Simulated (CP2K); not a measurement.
SiO2:

```xyz
9
Lattice="5.0605 0.0000 0.0000 -2.5303 4.3825 0.0000 0.0000 0.0000 5.5414" Properties=species:S:1:pos:R:3 pbc="T T T"
Si    2.5303    0.0000    0.0000
Si    1.2651    2.1913    3.6942
Si   -1.2651    2.1913    1.8471
O    -0.9468    3.4683    0.9236
O     0.0000    1.8284    2.7707
O     1.5835    0.9142    4.6178
O     3.4770    0.9142    0.9236
O     2.5303    2.5541    2.7707
O     0.9468    3.4683    4.6178
```

The cell comes from a database or a generator and needn't be the stable form of this composition.

Base run:

- Program: CP2K 2026.2
- Functional: PBE
- Potentials or basis: POTENTIAL_UZH Si GTH-PBE-q4, O GTH-PBE-q6; TZVP-MOLOPT-PBE-GTH basis
- Density cutoff: 9524 eV
- k mesh: 5 × 5 × 4
- Occupations: fermi-dirac, width 0.05 eV
- Spin: no spin polarisation

Its results: band gap on the k mesh 5.68 eV, indirect (least direct gap 5.88 eV); pressure 4.4 GPa; largest force 0.225 eV/Å.

Problem. After a change of settings the same cell gave: band gap on the k mesh 5.70 eV, indirect (least direct gap 5.89 eV); pressure 3.3 GPa; largest force 0.109 eV/Å. Which change was it?
A. potentials or basis from POTENTIAL_UZH Si GTH-PBE-q4, O GTH-PBE-q6; TZVP-MOLOPT-PBE-GTH basis to POTENTIAL_UZH Si GTH-PBE-q4, O GTH-PBE-q6; ccGRB-D basis; basis sets from Si TZVP-MOLOPT-PBE-GTH-q4, O TZVP-MOLOPT-PBE-GTH-q6 to Si ccGRB-D-q4, O ccGRB-D-q6
B. potentials or basis from POTENTIAL_UZH Si GTH-PBE-q4, O GTH-PBE-q6; TZVP-MOLOPT-PBE-GTH basis to POTENTIAL_UZH Si GTH-PBE-q4, O GTH-PBE-q6; TZV2P-MOLOPT-PBE-GTH basis; basis sets from Si TZVP-MOLOPT-PBE-GTH-q4, O TZVP-MOLOPT-PBE-GTH-q6 to Si TZV2P-MOLOPT-PBE-GTH-q4, O TZV2P-MOLOPT-PBE-GTH-q6
C. potentials or basis from POTENTIAL_UZH Si GTH-PBE-q4, O GTH-PBE-q6; TZVP-MOLOPT-PBE-GTH basis to POTENTIAL_UZH Si GTH-PBE-q4, O GTH-PBE-q6; DZVP-MOLOPT-PBE-GTH basis; basis sets from Si TZVP-MOLOPT-PBE-GTH-q4, O TZVP-MOLOPT-PBE-GTH-q6 to Si DZVP-MOLOPT-PBE-GTH-q4, O DZVP-MOLOPT-PBE-GTH-q6

Solution. B.

Caveats: the basis of atomic orbitals isn't converged, which shifts pressures, moduli and gaps.

Timing: 4 timed runs behind this (PBE band structure; inputs of 9 atoms) took 18 to 87 s of wall time each, on 2 MPI ranks of Arm Neoverse V2. Launch command: `OMP_NUM_THREADS=1 mpirun -n 2 cp2k.psmp -i sio2_bands.inp -o sio2_bands.out`. The hosts were shared with other jobs, which can slow a run.
